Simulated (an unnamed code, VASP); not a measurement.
## One calculation of V2N3, two programs

```
V N
1.0
     2.77979    0.00000    0.00000
    -1.38989    2.40737    0.00000
     0.00000    0.00000    6.19635
V N
2 3
Cartesian
  1.3899 0.8025 1.8720
  0.0000 1.6049 4.3243
  0.0000 0.0000 3.0982
  0.0000 0.0000 0.6657
  0.0000 0.0000 5.5306
```

Alike in both runs: functional PBEsol; k mesh 12 × 12 × 6; occupations gaussian, width 0.1 eV; no spin polarisation.

The unnamed code relaxed the structure, and its values are those at the end. VASP's run is a single point on that final structure, the one shown.

|  | VASP | unnamed code |
| --- | --- | --- |
| version | VASP 6.6.1 | unnamed code |
| potentials or method | VASP PAW PBE potentials, release 64 (V_sv, N) | scalar-relativistic, plane waves, PAW |
| plane-wave cutoff (eV) | 520 | 420 |
| valence electrons in the cell | 41 | 41 |

VASP gave:

| Property | Result |
| --- | --- |
| gap on the k mesh at the Fermi level (eV) | none |
| pressure (GPa) | 0.8 |
| rms of the force components (eV/Å) | 0.025 |

**Question.** Estimate the unnamed code's values.

**Answer.** gap on the k mesh at the Fermi level (eV): none; pressure (GPa): 0.0; rms of the force components (eV/Å): 0.000.

A gap of «none» marks a metal or a gap that the smearing closes.

Caveats: the PAW data sets were made with another functional, which shifts forces and pressure a little (VASP); the run has no spin polarisation.

Run times:

- unnamed code: 22 s of wall time on 1 thread of a virtual AMD Turin (Zen 5), started by `dft run input.yaml --threads 1 --pin off --max-ram 2560MiB --backend cpu --events-out ev --progress --plain --runs-dir out`.

Each time is that of a single run on a host shared with other jobs, which can slow it. The unnamed code's time covers its whole relaxation, of 6 steps. The unnamed code was a development build.
